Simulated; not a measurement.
**Two runs on ScAg**

The cell is the one relaxed in the Materials Project (mp-11237), not relaxed further here; entries there can be hypothetical.

First run: DFT, PBEsol, all-electron LAPW, scalar-relativistic.

Command: `dft run input.yaml --threads 1 --pin off --max-ram 2048MiB --backend cpu --events-out ev --progress --plain --runs-dir out` The run took about 7.6 s on 1 thread of a shared machine.

```yaml
crystal:
  lattice:
    - [3.42110253, 0.0, 0.0]
    - [0.0, 3.42110253, 0.0]
    - [0.0, 0.0, 3.42110253]
  atoms:
    - { symbol: Sc, position: [0.5, 0.5, 0.5] }
    - { symbol: Ag, position: [0.0, 0.0, 0.0] }
kpoints:
  mp_grid: { grid: [10, 10, 10] }
scf:
  occupations: { method: fermi_dirac, width: 0.05 }
hamiltonian:
  xc: pbesol
  pseudopotentials: { kind: all_electron, lapw: { basis_error: 0.03 } }
output:
  forces: true
  stress: true
  eigenvalues: true
```

Result: converged; pressure -2.77 GPa; no gap on the k mesh; 10 SCF iterations.

The input is then changed:

```diff
@@ -7,4 +7,5 @@
     - { symbol: Sc, position: [0.5, 0.5, 0.5] }
     - { symbol: Ag, position: [0.0, 0.0, 0.0] }
+  symmetry: { detect: false }
 kpoints:
   mp_grid: { grid: [10, 10, 10] }
```

(1) What does the second run give?

Results:

(1) It converged; pressure -2.77 GPa; no gap on the k mesh; 10 SCF iterations.
